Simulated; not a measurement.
MnPt:

```xyz
2
Lattice="2.8300 0.0000 0.0000 0.0000 2.8300 0.0000 0.0000 0.0000 3.6600" Properties=species:S:1:pos:R:3 pbc="T T T"
Pt    1.4150    1.4150    1.8300
Mn    0.0000    0.0000    0.0000
```

| Property | Result |
| --- | --- |
| Program | unnamed code |
| Task | relaxation of cell and atoms |
| Functional | B3LYP |
| Potentials or basis | built-in PAW |
| Cutoff | 420 eV (not typed: the program's choice for these potentials) |
| k mesh | 5 × 5 × 4 |
| Occupations | fermi-dirac, width 0.05 eV |
| Spin | collinear spin, ferromagnetic start |
| Starting moments | [0.0, 4.0] μB |

At the start: volume 14.66 Å³/atom.

Question: How do energy, volume and symmetry change on relaxing?

Answer: It ends after 8 steps and the volume is 15.81 Å³/atom (+7.9 %); space group P4/mmm (No. 123, to 0.05 Å); moment 4.50 μB per cell.

The path:
```tsv
step	energy change (eV)	largest force (eV/Å)	volume (Å³)
1	0.0000	0.0000	29.31
2	-0.2020	0.0000	31.82
3	-0.2291	0.0000	31.68
4	-0.2320	0.0000	31.58
5	-0.2320	0.0000	31.61
6	-0.2336	0.0000	31.61
7	-0.2336	0.0000	31.62
8	-0.2336	0.0000	31.62
```

Final structure:
```
CELL_PARAMETERS angstrom
3.01957 0.00000 0.00000
0.00000 3.01957 0.00000
0.00000 0.00000 3.46837
ATOMIC_POSITIONS crystal
Pt 0.50000 0.50000 0.50000
Mn 0.00000 0.00000 0.00000
```

Caveat: the k mesh is coarse (spacing up to 0.44 Å⁻¹), so the values aren't converged, least of all with exact exchange; the magnetic or orbital state may not be the lowest; the plane-wave basis is chosen anew once the cell has moved, so the energies of steps on either side of that aren't comparable; the PAW data sets come from PBE, with cores solved anew for the run's functional, which leaves a small shift of forces and pressure.

The B3LYP cell relaxation behind this (2 atoms in its input) took 2.4 min (wall time) on 2 threads of Intel Xeon Platinum 8375C (Ice Lake), with a peak memory of 0.95 GiB. The command was `dft run input.yaml --threads 2 --pin off --max-ram 5632MiB --backend cpu --events-out ev --progress --plain --runs-dir out`. The host was shared, and the program was a development build.
